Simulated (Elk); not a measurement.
Files that Elk wrote for DyAg, in atomic units. Level of theory: Elk 11.2.3 with local patches, DFT, PBE, all-electron APW+lo, Dirac cores, scalar-relativistic bands.

```
CELL_PARAMETERS angstrom
3.62300 0.00000 0.00000
0.00000 3.62300 0.00000
0.00000 0.00000 3.62300
ATOMIC_POSITIONS crystal
Dy 0.50000 0.50000 0.50000
Ag 0.00000 0.00000 0.00000
```

The geometry is COD entry 1509295, unchecked; take it as a test cell.

Numerical set-up: a Γ-centred 8×8×8 k mesh, Fermi–Dirac smearing of 0.0272 eV, R·Kmax = 8 on the mean sphere radius, lmax = 10, spin-polarised from start moments Dy1 up, ending with a cell moment of 4.77 μB; no run of a second program bears this one out, and levels, gaps and moments can depend on Elk's basis and start.

Semilocal functionals without a Hubbard term describe localised f shells poorly; where the shell is localised, the real material differs.

EVALCORE.OUT

```
Species :    1 (Dy), atom :    1
 n =  1, l =  0, k =  1 :   -1969.573470    
 n =  2, l =  0, k =  1 :   -327.5545191    
 n =  2, l =  1, k =  1 :   -311.4773825    
 n =  2, l =  1, k =  2 :   -282.0686032    
 n =  3, l =  0, k =  1 :   -72.69129356    
 n =  3, l =  1, k =  1 :   -65.68522427    
 n =  3, l =  1, k =  2 :   -59.57783067    
 n =  3, l =  2, k =  2 :   -47.54929043    
 n =  3, l =  2, k =  3 :   -46.21593173    
 n =  4, l =  0, k =  1 :   -14.13929334    
 n =  4, l =  1, k =  1 :   -11.37549212    
 n =  4, l =  1, k =  2 :   -10.00804913    
 n =  4, l =  2, k =  2 :   -5.459214832    
 n =  4, l =  2, k =  3 :   -5.211111018    
Species :    2 (Ag), atom :    1
 n =  1, l =  0, k =  1 :   -930.0086529    
 n =  2, l =  0, k =  1 :   -136.6120336    
 n =  2, l =  1, k =  1 :   -126.9260971    
 n =  2, l =  1, k =  2 :   -120.4825996    
 n =  3, l =  0, k =  1 :   -24.76804094    
 n =  3, l =  1, k =  1 :   -20.91569924    
 n =  3, l =  1, k =  2 :   -19.77837359    
 n =  3, l =  2, k =  2 :   -12.96115054    
 n =  3, l =  2, k =  3 :   -12.73208763
```

LINENGY.OUT

```
Species : 1 (Dy), atom : 1
 APW functions :
  l = 0, energy derivative = 0 :   0.1500000000    
  l = 1, energy derivative = 0 :   0.1500000000    
  l = 2, energy derivative = 0 :   0.1500000000    
  l = 3, energy derivative = 0 :   0.1500000000    
  l = 4, energy derivative = 0 :   0.1500000000    
  l = 5, energy derivative = 0 :   0.1500000000    
  l = 6, energy derivative = 0 :   0.1500000000    
  l = 7, energy derivative = 0 :   0.1500000000    
  l = 8, energy derivative = 0 :   0.1500000000    
  l = 9, energy derivative = 0 :   0.1500000000    
  l = 10, energy derivative = 0 :   0.1500000000    
 local-orbital functions :
  l.o. = 1, l = 0, energy derivative = 0 :   0.1500000000    
  l.o. = 1, l = 0, energy derivative = 1 :   0.1500000000    
  l.o. = 2, l = 1, energy derivative = 0 :   0.1500000000    
  l.o. = 2, l = 1, energy derivative = 1 :   0.1500000000    
  l.o. = 3, l = 2, energy derivative = 0 :   0.1500000000    
  l.o. = 3, l = 2, energy derivative = 1 :   0.1500000000    
  l.o. = 4, l = 3, energy derivative = 0 :   0.1500000000    
  l.o. = 4, l = 3, energy derivative = 1 :   0.1500000000    
  l.o. = 5, l = 3, energy derivative = 0 :   0.1500000000    
  l.o. = 5, l = 3, energy derivative = 0 :   0.2105642637    
  l.o. = 6, l = 0, energy derivative = 0 :   0.1500000000    
  l.o. = 6, l = 0, energy derivative = 0 :   -1.430306634    
  l.o. = 7, l = 1, energy derivative = 0 :   0.1500000000    
  l.o. = 7, l = 1, energy derivative = 0 :  -0.5445076870    
  l.o. = 8, l = 3, energy derivative = 0 :   0.1500000000    
  l.o. = 8, l = 3, energy derivative = 1 :   0.1500000000    
  l.o. = 8, l = 3, energy derivative = 2 :   0.1500000000    
Species : 2 (Ag), atom : 1
 APW functions :
  l = 0, energy derivative = 0 :   0.1500000000    
  l = 1, energy derivative = 0 :   0.1500000000    
  l = 2, energy derivative = 0 :   0.1500000000    
  l = 3, energy derivative = 0 :   0.1500000000    
  l = 4, energy derivative = 0 :   0.1500000000    
  l = 5, energy derivative = 0 :   0.1500000000    
  l = 6, energy derivative = 0 :   0.1500000000    
  l = 7, energy derivative = 0 :   0.1500000000    
  l = 8, energy derivative = 0 :   0.1500000000    
  l = 9, energy derivative = 0 :   0.1500000000    
  l = 10, energy derivative = 0 :   0.1500000000    
 local-orbital functions :
  l.o. = 1, l = 0, energy derivative = 0 :   0.1500000000    
  l.o. = 1, l = 0, energy derivative = 1 :   0.1500000000    
  l.o. = 2, l = 1, energy derivative = 0 :   0.1500000000    
  l.o. = 2, l = 1, energy derivative = 1 :   0.1500000000    
  l.o. = 3, l = 2, energy derivative = 0 :   0.1500000000    
  l.o. = 3, l = 2, energy derivative = 1 :   0.1500000000    
  l.o. = 4, l = 0, energy derivative = 0 :   0.1500000000    
  l.o. = 4, l = 0, energy derivative = 0 :   -3.142393253    
  l.o. = 5, l = 1, energy derivative = 0 :   0.1500000000    
  l.o. = 5, l = 1, energy derivative = 0 :   -1.798844599    
  l.o. = 6, l = 2, energy derivative = 0 :   0.1500000000    
  l.o. = 6, l = 2, energy derivative = 0 :   0.1067140832
```

LSJ.OUT

```
Expectation values are computed only over the muffin-tin
Species : 1 (Dy)
 atom : 1
  L :  -0.8963065238E-17 -0.2150901596E-17  0.8879581911E-15
  S :    0.000000000       0.000000000       2.311126358    
  J :  -0.8963065238E-17 -0.2150901596E-17   2.311126358    
Species : 2 (Ag)
 atom : 1
  L :  -0.2390939988E-18 -0.3854732022E-18  0.1111136126E-14
  S :    0.000000000       0.000000000      0.8451977650E-02
  J :  -0.2390939988E-18 -0.3854732022E-18  0.8451977650E-02
```

Problem. The reference level, the Fermi level, lies at 0.25546 Ha. How far below it, in eV, is the 3d5/2 level of the first atom?

Solution. 1264.6 eV.

A run of the Elk calculation behind this (2 atoms in its input) took 2.9 min of wall time on one thread of Arm Neoverse V2. Command: `OMP_NUM_THREADS=1 elk`. The host was shared with other jobs.
